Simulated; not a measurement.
# TlBr: a single-point run

The task is a single-point run on TlBr. The structure is shown as the input types it.

Program: an electronic-structure code. Level of theory: density functional or hybrid calculation with the settings of its input, plane waves (as first typed). These are calculated values, not measurements.

5 further runs of the same task are left out: 5 that didn't finish.

**1. Starting point**

The structure is cubic, space group Pm-3m (No. 221). The conventional cell has a = 3.946 Å, b = 3.946 Å, c = 3.946 Å, α = 90.00°, β = 90.00°, γ = 90.00°. Tl (site symmetry m-3m) has 8 Br at 3.42 Å as nearest neighbours. Br (site symmetry m-3m) is surrounded by 8 Tl at 3.42 Å.

Coordinates:

```
Tl Br
1.0
     3.94619    0.00000    0.00000
     0.00000    3.94619    0.00000
     0.00000    0.00000    3.94619
Tl Br
1 1
Direct
  0.00000 0.00000 0.00000
  0.50000 0.50000 0.50000
```

**2. The run**

input.yaml

```yaml
crystal:
  lattice:
    - [3.9461933146, 0.0, 0.0]
    - [0.0, 3.9461933146, 0.0]
    - [0.0, 0.0, 3.9461933146]
  atoms:
    - { symbol: Tl, position: [0.0, 0.0, 0.0] }
    - { symbol: Br, position: [0.5, 0.5, 0.5] }
kpoints:
  mp_grid: { grid: [4, 4, 4] }
hamiltonian:
  xc: hse06
scf:
  occupations: { method: fixed }
  n_extra_bands: 4
  convergence: { dr2_threshold: 0.01 }
  max_iter: 87
output:
  forces: true
  stress: true
  eigenvalues: true
```

Command:

```bash
$ dft run input.yaml --threads 4 --pin off --max-ram 3686MiB --backend cpu --events-out ev --progress --plain --runs-dir out
```

Q: Will this input give a usable result? If not, why, and what should change?

This run ends as converged, with warnings (force scf threshold loose, stress exchange threshold loose, stress scf threshold loose). Its log warns: «scf.convergence.dr2_threshold = 1e-2 eV is looser than this run's default, which is 1e-7 eV or tighter. The error in the forces grows as the threshold's square root ...»

The threshold asked is loose, but the program put off the close and ended at dr2 = 7.0e-10, so little accuracy was lost here.

To check: delete scf.convergence.dr2_threshold (the default then holds).

Of two timed runs behind this (inputs of 2 atoms), the shorter took 5.3 s of wall time and the longer 6.3 s, on 4 threads (processor not recorded). For example: HSE06 single point, 6.3 s. The program was a development build.
